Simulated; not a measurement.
Computed with DFT r2SCAN, scalar-relativistic, plane waves, PAW. All cells share a 500 eV cutoff and Γ-centred k meshes spaced at most 0.3 Å⁻¹ (0.19 for metals, 2π included).

These are static lattice energies at zero pressure. Only the structures computed here compete, so a lower one can exist. For metals, differences of a few meV/atom aren't resolved. No run is spin-polarised.

16 distinct structures were compared, and only named types are asked about.

Task: Which is lower for Be, the simple hexagonal or the beta-tungsten (A15) structure, and by how much?

Result: The beta-tungsten (A15) structure, by 440 meV/atom. It takes 8.1 Å³/atom against 9.8.

Task: Which is lower for Be, the omega or the samarium (9R) structure, and by how much?

Result: The samarium (9R) structure, by 170 meV/atom. It takes 7.9 Å³/atom against 8.1.

Task: Which is lower for Be, the bcc or the simple hexagonal structure, and by how much?

Result: The bcc structure, by 451 meV/atom. It takes 7.8 Å³/atom against 9.8.

Time and hardware: 27 of the runs behind this (r2SCAN cell relaxation) took 5.3 s to 6 min of wall time each (median 29 s), on 1 to 2 threads of various AMD EPYC, Arm Neoverse and Intel Xeon processors (where recorded). Some hosts were shared, so the times are rough. The program was a development build.
